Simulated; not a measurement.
**Relaxation of ScB$_{2}$**

All numbers below come from DFT r2SCAN, scalar-relativistic, plane waves, PAW. Run with 500 eV cutoff, 18×18×12 k-mesh, Gaussian smearing of 0.10 eV, no spin polarisation.

What was changed: relaxed at -2 GPa.

Command:

```bash
dft run input.yaml --threads 1 --pin off --max-ram 2560MiB --backend cpu --events-out ev --progress --plain --runs-dir out
```

Input:

```yaml
crystal:
  lattice:
    - [3.1631477984, 0.0, 0.0]
    - [-1.5815738992, 2.7393663493, 0.0]
    - [0.0, 0.0, 3.5473928621]
  atoms:
    - { symbol: Sc, position: [0.0, 0.0, 0.0] }
    - { symbol: B, position: [0.3333333333, 0.6666666667, 0.5] }
    - { symbol: B, position: [0.6666666667, 0.3333333333, 0.5] }
basis:
  ecutwfc: 500
kpoints:
  mp_grid: { grid: [18, 18, 12] }
hamiltonian:
  xc: r2scan
scf:
  occupations: { method: gaussian, width: 0.1 }
output:
  forces: true
  stress: true
  eigenvalues: true
relax:
  adjacent_minimum: "off"
  f_tol: 0.008
  max_steps: 50
  cell: { stress_tol: 0.08, p_target: -2.0 }
```

F is the free energy. Steps run on the plane waves of an earlier cell, but the last one, and at times one on the way, on a freshly chosen basis, so a repeated geometry can differ a little in energy. The relaxation lowers the enthalpy F + PV at the target pressure, so F itself can rise.

Steps:

```csv
step,F − F(1) (eV),largest force component (eV/Å),V (Å³/atom),P (GPa)
1,0.0000,0.000,10.246,-3.66
2,-0.0050,0.000,10.153,-1.97
3,-0.0049,0.000,10.156,-1.98
4,-0.0050,0.000,10.156,-2.00
5,-0.0048,0.000,10.156,-2.00
```

Relaxed structure:

```yaml
crystal:
  lattice:
    - [3.15285, 0.00000, 0.00000]
    - [-1.57643, 2.73045, 0.00000]
    - [0.00000, 0.00000, 3.53928]
  atoms:
    - { symbol: Sc, position: [0.00000, 0.00000, 0.00000] }
    - { symbol: B, position: [0.33333, 0.66667, 0.50000] }
    - { symbol: B, position: [0.66667, 0.33333, 0.50000] }
```

Symmetry: P6/mmm, No. 191, hexagonal system. The conventional cell has a = 3.153 Å, b = 3.153 Å, c = 3.539 Å, α = 90.00°, β = 90.00°, γ = 120.00°. Around Sc (site symmetry 6/mmm) lie 12 B at 2.54 Å. B (site symmetry -6m2) has 3 B at 1.82 Å as nearest neighbours.

The run converged. The run took 54 s on 1 thread of Arm Neoverse V2, on a shared host, peak memory 0.49 GiB.